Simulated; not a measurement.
What DFT gives for Pb2Au

```
Au Pb
1.0
     0.00000    0.00000    5.61940
     3.63907   -3.63907    2.80970
     3.63907    3.63907   -2.80970
Au Pb
2 4
Direct
  0.25000 0.00000 0.00000
  0.75000 0.00000 0.00000
  0.66700 0.50000 0.83400
  0.16700 0.16600 0.50000
  0.33300 0.50000 0.16600
  0.83300 0.83400 0.50000
```

Single point with PBE, no spin polarisation. Cutoff 420 eV, PAW datasets, 8×8×8 Γ-centred k mesh, fermi-dirac filling (width 0.1 eV).

**Formation energy.** -0.03 eV an atom against the elements' usual phases (free molecules for gases, crystals otherwise, with no correction for O₂ or N₂), too near zero to call. Relaxing would lower it.
**Forces.** The largest is on Pb4 (and as large on other atoms): 0.59 eV/Å, components (0.42, -0.42, 0.00). It makes 106° with the line to a nearest neighbour, Au1 at 3.05 Å.
**Electronic structure.** It is a metal, with about 2.2 states/eV a cell as the mean within 0.25 eV of the Fermi level, mostly Pb p (73 %).
**Contacts.** Au–Au at 2.81 Å: least valence density 0.35 e/Å³ and ELF 0.26 there. Au–Pb at 3.05 Å: least valence density 0.23 e/Å³ and ELF 0.23 there. Pb–Pb at 3.29 Å: least valence density 0.16 e/Å³ and ELF 0.24 there. Both are smooth PAW fields, read partly inside the augmentation spheres.
**Charges.** Bader charges in e: Pb +0.29, Au -0.59. In the mean Pb gives up most and Au takes most.

Origin: a database entry at a rescaled volume.

The run behind this (6 atoms in its input) took 72 s of wall time on one thread (processor not recorded). The program was a development build.
